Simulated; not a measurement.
Input of a run:

input.yaml

```yaml
crystal:
  lattice:
    - [2.842, 0.0, 0.0]
    - [0.0, 2.842, 0.0]
    - [0.0, 0.0, 3.809]
  atoms:
    - { symbol: Rh, position: [0.5, 0.5, 0.5] }
    - { symbol: Nb, position: [0.0, 0.0, 0.0] }
kpoints:
  mp_grid: { grid: [9, 9, 7] }
scf:
  occupations: { method: fermi_dirac, width: 0.05 }
hamiltonian:
  xc: pbesol
  pseudopotentials: { kind: all_electron, lapw: { basis_error: 0.001 } }
output:
  forces: true
  stress: true
relax:
  f_tol: 0.02
  max_steps: 60
  cell: { p_target: 10 }
```

Potentials or basis: all-electron LAPW, scalar-relativistic.

Launch:

```sh
$ dft run input.yaml --threads 1 --pin off --max-ram 3072MiB --backend cpu --events-out ev --progress --plain --runs-dir out
```

Task: What does it give for the relaxed volume?

Result: 14.73 Å³/atom.

Task: Predict the space group after relaxing (to 0.05 Å).

Result: P4/mmm (No. 123).

The path:
| step | energy change (eV) | largest force (eV/Å) | volume (Å³) |
| --- | --- | --- | --- |
| 1 | 0.0000 | 0.0000 | 30.77 |
| 2 | 0.0215 | 0.0000 | 29.62 |
| 3 | 0.0299 | 0.0000 | 29.47 |
| 4 | 0.0302 | 0.0000 | 29.46 |
| 5 | 0.0302 | 0.0000 | 29.46 |

The PBEsol cell relaxation behind this (2 atoms in its input) took 78 s of wall time on one thread of Arm Neoverse V1, with a peak memory of 0.4 GiB. The host was shared, so the time is rough. The program was a development build.
